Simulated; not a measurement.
**CuCl2: single point with PBEsol**

The system is CuCl2.

```
Cu Cl
1.0
     4.52065    0.00000    0.00000
     0.00000    4.52065    0.00000
     0.00000    0.00000    4.31771
Cu Cl
1 2
Cartesian
  0.0000 0.0000 0.0000
  0.0000 2.2603 0.0000
  2.2603 0.0000 0.0000
```

Measurements of this composition are mostly on another form, of space group No. 12.

```json
{
  "Program": "unnamed code",
  "Task": "single point",
  "Functional": "PBEsol",
  "Potentials or basis": "built-in PAW earlier set",
  "Cutoff": "700 eV (not typed: the program's choice for these potentials)",
  "k mesh": "6 × 6 × 6",
  "Occupations": "fermi-dirac, width 0.05 eV",
  "Spin": "no spin polarisation"
}
```

- Pressure: -1.6 GPa
- Band gap on the k mesh: none (metal or under the smearing width)

Stress tensor (GPa, compression positive):
```
-2.47  0.00  0.00
 0.00 -2.47  0.00
 0.00  0.00  0.06
```

Levels at points of the mesh, in eV from the Fermi level:
```
              k point  band 15  band 16  band 17  band 18  band 19  band 20
   (0.00, 0.00, 0.00)    -0.85    -0.72    -0.72     2.61     6.29     9.29
  (0.00, 0.00, -0.50)    -1.17    -0.69    -0.69     3.39     6.78     8.77
  (0.00, -0.50, 0.00)    -0.82    -0.52    -0.32     5.91     7.66     8.22
 (0.00, -0.50, -0.50)    -0.64    -0.54    -0.49     5.57     7.18     8.58
 (-0.50, -0.50, 0.00)    -0.30     0.18     1.81     6.61     7.72     7.82
(-0.50, -0.50, -0.50)    -0.51     0.20     1.82     4.17     7.64     8.59
```

Wall time 12 s on 2 threads of Intel(R) Xeon(R) Processor @ 2.50GHz (Skylake/Cascade Lake), with other jobs on the host, peak memory 0.52 GiB.

Caveat: this functional lacks dispersion, which binds the layers, so the pressure and a relaxed spacing across them are unreliable; an odd number of electrons without spin polarisation forces a metal; a magnetic or distorted state may lie lower; the run has no spin polarisation; semilocal functionals often make such compounds metallic where correlation or magnetic order opens a gap, which also shifts bond lengths; the PAW data sets come from PBE, with cores solved anew for the run's functional, which leaves a small shift of forces and pressure. With open d or f shells a metallic result of PBEsol can be an artefact of self-interaction; +U or a hybrid may open a gap.
